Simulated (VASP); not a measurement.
# Na3Bi (P6_3/mmc) in VASP: single point with LDA

Aim: the single point of Na3Bi with LDA.

Program: VASP 6.6.1. These are calculated values, not measurements. Logs are shortened: lines on timing, memory, paths and dates and some standing lists are left out, and cuts for length are marked.

## 1. The cell of the first run

The structure is hexagonal, space group P6_3/mmc (No. 194). Conventional cell: a = 5.307 Å, b = 5.307 Å, c = 9.437 Å, α = 90.00°, β = 90.00°, γ = 120.00°. Na (site symmetry -6m2) has 3 Bi at 3.06 Å and 6 Na at 3.44 Å as nearest neighbours. Na (site symmetry 3m) has 4 Bi at 3.14 to 3.44 Å and 7 Na at 3.15 to 3.44 Å as nearest neighbours. Bi (site symmetry -6m2) has 11 Na at 3.06 to 3.44 Å as nearest neighbours.

## 2. Single point, LDA (relaxed again under DFT LDA, scalar-relativistic, plane waves, PAW)

INCAR reads:

```
SYSTEM = Na3Bi
PREC = Accurate
ENCUT = 520
EDIFF = 1E-7
ISMEAR = 0
SIGMA = 0.1
LREAL = .False.
LASPH = .True.
NELM = 100
ALGO = Fast
ISIF = 2
LWAVE = .False.
LCHARG = .False.
GGA = CA
NBANDS = 46
```

KPOINTS reads:

```
regular mesh
0
Gamma
  9 9 4
  0 0 0
```

POSCAR reads:

```
Na3Bi
1.0
    5.3067130180      0.0000000000      0.0000000000
   -2.6533565090      4.5957482842      0.0000000000
    0.0000000000      0.0000000000      9.4365030804
Na Bi
6 2
Direct
    0.0000000000      0.0000000000      0.2500000000
    0.0000000000      0.0000000000      0.7500000000
    0.3333333333      0.6666666667      0.5831428032
    0.6666666667      0.3333333333      0.0831428032
    0.3333333333      0.6666666667      0.9168571968
    0.6666666667      0.3333333333      0.4168571968
    0.3333333333      0.6666666667      0.2500000000
    0.6666666667      0.3333333333      0.7500000000
```

Potentials or basis: VASP PAW LDA potentials, release 64 (Na_pv, Bi_d).

Run with:

```bash
> cat potpaw_LDA.64/Na_pv/POTCAR potpaw_LDA.64/Bi_d/POTCAR > POTCAR
> mpirun -np 1 vasp_std > vasp.out
```

OUTCAR:

```text
SYSTEM = Na3Bi
   PREC = Accurate
   ENCUT = 520
   EDIFF = 1E-7
   ISMEAR = 0
   LREAL = .False.
   LASPH = .True.
   NELM = 100
   ISIF = 2
   GGA = CA

 ion  position               nearest neighbor table
   1  0.000  0.000  0.250-   7 3.06   7 3.06   7 3.06
   2  0.000  0.000  0.750-   8 3.06   8 3.06   8 3.06
   3  0.333  0.667  0.583-   7 3.14
   4  0.667  0.333  0.083-   8 3.14
   5  0.333  0.667  0.917-   7 3.14
   6  0.667  0.333  0.417-   8 3.14
   7  0.333  0.667  0.250-   1 3.06   1 3.06   1 3.06   5 3.14   3 3.14
   8  0.667  0.333  0.750-   2 3.06   2 3.06   2 3.06   6 3.14   4 3.14

  LATTYP: Found a hexagonal cell.
 ALAT       =     5.3067130180
 C/A-ratio  =     1.7782199732

  Lattice vectors:

 A1 = (   5.3067130180,   0.0000000000,   0.0000000000)
 A2 = (  -2.6533565090,   4.5957482842,   0.0000000000)
 A3 = (   0.0000000000,   0.0000000000,   9.4365030804)

Analysis of symmetry for initial positions (statically):
=====================================================================
 Subroutine PRICEL returns:
 Original cell was already a primitive cell.

 Routine SETGRP: Setting up the symmetry group for a
 hexagonal supercell.

 Subroutine GETGRP returns: Found 24 space group operations
 (whereof 12 operations were pure point group operations)
 out of a pool of 24 trial point group operations.

The static configuration has the point symmetry D_3d.
 The point group associated with its full space group is D_6h.

Analysis of symmetry for dynamics (positions and initial velocities):
=====================================================================
 Subroutine PRICEL returns:
 Original cell was already a primitive cell.

 Routine SETGRP: Setting up the symmetry group for a
 hexagonal supercell.

 Subroutine GETGRP returns: Found 24 space group operations
 (whereof 12 operations were pure point group operations)
 out of a pool of 24 trial point group operations.

The dynamic configuration has the point symmetry D_3d.
 The point group associated with its full space group is D_6h.

 Subroutine INISYM returns: Found 24 space group operations
 (whereof 12 operations are pure point group operations),
 and found     1 'primitive' translations

----------------------------------------------------------------------------------------

                                     Primitive cell

  volume of cell :     230.1404

  direct lattice vectors                    reciprocal lattice vectors
     5.306713018  0.000000000  0.000000000     0.188440565  0.108796211  0.000000000
    -2.653356509  4.595748284  0.000000000     0.000000000  0.217592422  0.000000000
     0.000000000  0.000000000  9.436503080     0.000000000  0.000000000  0.105971459

  length of vectors
     5.306713018  5.306713018  9.436503080     0.217592422  0.217592422  0.105971459

  position of ions in fractional coordinates (direct lattice)
     0.000000000  0.000000000  0.250000000
     0.000000000  0.000000000  0.750000000
     0.333333333  0.666666667  0.583142803
     0.666666667  0.333333333  0.083142803
     0.333333333  0.666666667  0.916857197
     0.666666667  0.333333333  0.416857197
     0.333333333  0.666666667  0.250000000
     0.666666667  0.333333333  0.750000000

  ion indices of the primitive-cell ions
   primitive index   ion index
                 1           1
                 2           2
                 3           3
                 4           4
                 5           5
                 6           6
                 7           7
                 8           8

----------------------------------------------------------------------------------------

 KPOINTS: regular mesh

Automatic generation of k-mesh.
 Grid dimensions read from file:
 generate k-points for:    9    9    4

 Generating k-lattice:

  Cartesian coordinates                     Fractional coordinates (reciprocal lattice)
     0.020937841  0.012088468  0.000000000     0.111111111  0.000000000  0.000000000
     0.000000000  0.024176936  0.000000000     0.000000000  0.111111111  0.000000000
     0.000000000  0.000000000  0.026492865     0.000000000  0.000000000  0.250000000

  Length of vectors
     0.024176936  0.024176936  0.026492865

  Shift w.r.t. Gamma in fractional coordinates (k-lattice)
     0.000000000  0.000000000  0.000000000

 Subroutine IBZKPT returns following result:
 ===========================================

 Found     36 irreducible k-points:

 Following reciprocal coordinates:
            Coordinates               Weight
  0.000000  0.000000  0.000000      1.000000
  0.111111  0.000000  0.000000      6.000000
  0.222222  0.000000  0.000000      6.000000
  0.333333 -0.000000  0.000000      6.000000
  0.444444  0.000000  0.000000      6.000000
  0.111111  0.111111  0.000000      6.000000
[... 16 lines left out ...]
  0.333333  0.222222  0.250000     24.000000
  0.333333  0.333333  0.250000      4.000000
 [... further k-points ...]
   k-points           NKPTS =     36   k-points in BZ     NKDIM =     36   number of bands    NBANDS=     46
   number of dos      NEDOS =    301   number of ions     NIONS =      8
   total plane-waves  NPLWV = 112000
   dimension x,y,z NGX =    40 NGY =   40 NGZ =   70
   dimension x,y,z NGXF=    80 NGYF=   80 NGZF=  140
   ions per type =               6   2
   NGX,Y,Z   is equivalent  to a cutoff of  12.53, 12.53, 12.33 a.u.
   NGXF,Y,Z  is equivalent  to a cutoff of  25.06, 25.06, 24.66 a.u.
 SYSTEM =  Na3Bi
   PREC   = accura    normal or accurate (medium, high low for compatibility)
   ISTART =      0    job   : 0-new  1-cont  2-samecut
   ICHARG =      2    charge: 1-file 2-atom 10-const
   ISPIN  =      1    spin polarized calculation?
   LNONCOLLINEAR =      F non collinear calculations
   LSORBIT =      F    spin-orbit coupling
   LASPH  =      T    aspherical Exc in radial PAW
   ENCUT  =  520.0 eV  38.22 Ry    6.18 a.u.   9.87  9.87 17.55*2*pi/ulx,y,z
   NELM   =    100;   NELMIN=  2; NELMDL= -5     # of ELM steps
   EDIFF  = 0.1E-06   stopping-criterion for ELM
   LREAL  =      F    real-space projection
   EDIFFG = 0.1E-05   stopping-criterion for IOM
   NSW    =      0    number of steps for IOM
   IBRION =     -1    ionic relax: 0-MD 1-quasi-New 2-CG
   NFREE  =      0    steps in history (QN), initial steepest desc. (CG)
   ISIF   =      2    stress and relaxation
   ISYM   =      2    0-nonsym 1-usesym 2-fastsym
   POTIM  = 0.5000    time-step for ionic-motion
   TEBEG  =    0.0;   TEEND  =   0.0 temperature during run
   PSTRESS=    0.0 pullay stress
   NELECT =      72.0000    total number of electrons
   NUPDOWN=      -1.0000    fix difference up-down
   EMIN   =  10.00;   EMAX   =-10.00  energy-range for DOS
   EFERMI =   0.00;   METHOD = LEGACY
   ISMEAR =     0;   SIGMA  =   0.10  broadening in eV -4-tet -1-fermi 0-gaus
   EFERMI_NEDOS =   21; number of points for ismear=-14 and -15
   IALGO  =     68    algorithm
   IMIX   =      4    mixing-type and parameters
     AMIX     =   0.40;   BMIX     =  1.00
     AMIX_MAG =   1.60;   BMIX_MAG =  1.00
  volume/ion in A,a.u.               =      28.77       194.13
  Fermi-wavevector in a.u.,A,eV,Ry     =   1.111360  2.100166 16.804836  1.235121
  Thomas-Fermi vector in A             =   2.247922
   LORBIT       =      0    0 simple, 1 ext, 2 COOP (PROOUT), +10 PAW based schemes
   GGA     = CA    functional components
   LHFCALC =     F    Hartree Fock is set to
   AEXX    =    0.0000 exact exchange contribution
   IVDW    =     0    specifies the selected vdW correction
   LEPSILON=     F    determine dielectric tensor
   LRPA    =     F    only Hartree local field effects (RPA)
 non-spin polarized calculation
 RMM-DIIS sequential band-by-band and
 Gauss-broadening in eV      SIGMA  =   0.10
  energy-cutoff  :      520.00
  volume of cell :      230.14
 maximum number of plane-waves:      6231
 NGX is ok and might be reduce to    40
   NGX = 19   NGY = 19   NGZ = 35

 number of electron      72.0000007 magnetization

 Free energy of the ion-electron system (eV)
  ---------------------------------------------------
  ext. energy  EPLUGINS =         0.00000000
  ---------------------------------------------------
  free energy    TOTEN  =       -21.22061663 eV

  energy without entropy =      -21.21971811  energy(sigma->0) =      -21.22016737

 E-fermi :   1.9930     XC(G=0):  -8.2187

 val. band max:        1.9107676394   @ k =   0.0000   0.0000   0.0000
 cond. band min:       2.6143841314   @ k =   0.1111   0.0000   0.0000
 fundamental gap:      0.7036164920
 Fermi energy:         1.9930329868

 k-point     1 :       0.0000    0.0000    0.0000
  band No.  band energies     occupation
      1     -22.2109      2.00000
      2     -22.2031      2.00000
      3     -22.2014      2.00000
      4     -22.2014      2.00000
      5     -22.1943      2.00000
      6     -22.1943      2.00000
[... 38 lines left out ...]
     45       6.9255      0.00000
     46       6.9256      0.00000

 k-point     2 :       0.1111    0.0000    0.0000
  band No.  band energies     occupation
      1     -22.2112      2.00000
      2     -22.2056      2.00000
      3     -22.2018      2.00000
      4     -22.1988      2.00000
      5     -22.1946      2.00000
      6     -22.1943      2.00000
[... 38 lines left out ...]
     45       6.4719      0.00000
     46       6.4978      0.00000

 k-point     3 :       0.2222    0.0000    0.0000
  band No.  band energies     occupation
      1     -22.2121      2.00000
      2     -22.2085      2.00000
      3     -22.2027      2.00000
      4     -22.1954      2.00000
      5     -22.1954      2.00000
      6     -22.1942      2.00000
[... 1018 lines left out ...]
     45       7.1928      0.00000
     46       7.7306      0.00000

 k-point    24 :       0.3333    0.3333    0.2500
  band No.  band energies     occupation
      1     -22.2120      2.00000
      2     -22.2120      2.00000
      3     -22.2035      2.00000
      4     -22.2005      2.00000
      5     -22.1922      2.00000
      6     -22.1922      2.00000
[... 38 lines left out ...]
     45       7.1306      0.00000
     46       7.4641      0.00000

 [... further k-points ...]

------------------------ aborting loop because EDIFF is reached ----------------------------------------

  FORCE on cell =-STRESS in cart. coord.  units (eV):
  Direction    XX          YY          ZZ          XY          YZ          ZX
  --------------------------------------------------------------------------------------
  -------------------------------------------------------------------------------------
  Total        0.0005768      0.0005768     -0.0049754      0.0000000      0.0000000      0.0000000
  in kB        0.0040155      0.0040155     -0.0346373      0.0000000      0.0000000      0.0000000
  external PRESSURE =      -0.0088688 kB  Pullay stress =       0.0000000 kB

 VOLUME and BASIS-vectors are now :
 -----------------------------------------------------------------------------
  energy-cutoff  :      520.00
  volume of cell :      230.14
      direct lattice vectors                 reciprocal lattice vectors
     5.306713018  0.000000000  0.000000000     0.188440565  0.108796211  0.000000000
    -2.653356509  4.595748284  0.000000000     0.000000000  0.217592422  0.000000000
     0.000000000  0.000000000  9.436503080     0.000000000  0.000000000  0.105971459

 POSITION                                       TOTAL-FORCE (eV/Angst)
 -----------------------------------------------------------------------------------
      0.00000      0.00000      2.35913        -0.000000      0.000000      0.000000
      0.00000      0.00000      7.07738         0.000000     -0.000000      0.000000
     -0.00000      3.06383      5.50283        -0.000000      0.000000      0.001936
      2.65336      1.53192      0.78458         0.000000     -0.000000      0.001936
     -0.00000      3.06383      8.65193        -0.000000      0.000000     -0.001936
      2.65336      1.53192      3.93367         0.000000     -0.000000     -0.001936
     -0.00000      3.06383      2.35913        -0.000000     -0.000000      0.000000
      2.65336      1.53192      7.07738         0.000000     -0.000000      0.000000
 -----------------------------------------------------------------------------------
    total drift:                                0.000000     -0.000000      0.000000

  FREE ENERGIE OF THE ION-ELECTRON SYSTEM (eV)
  ---------------------------------------------------
  free  energy   TOTEN  =       -21.2206166322 eV

  energy  without entropy=      -21.2197181099  energy(sigma->0) =      -21.22016737
```

Run time: 6.2 min. Hardware: 1 thread of Intel Xeon Platinum 8488C (Sapphire Rapids), shared host; peak memory 0.43 GiB.

What came out:

| Quantity | Value |
| --- | --- |
| Free energy | -21.2206 eV |
| Pressure | 0.0 GPa |
| Band gap on the k mesh | none (metal or under the smearing width) |

Caveat: spin-orbit coupling is left out, which moves the levels of the heavy elements.
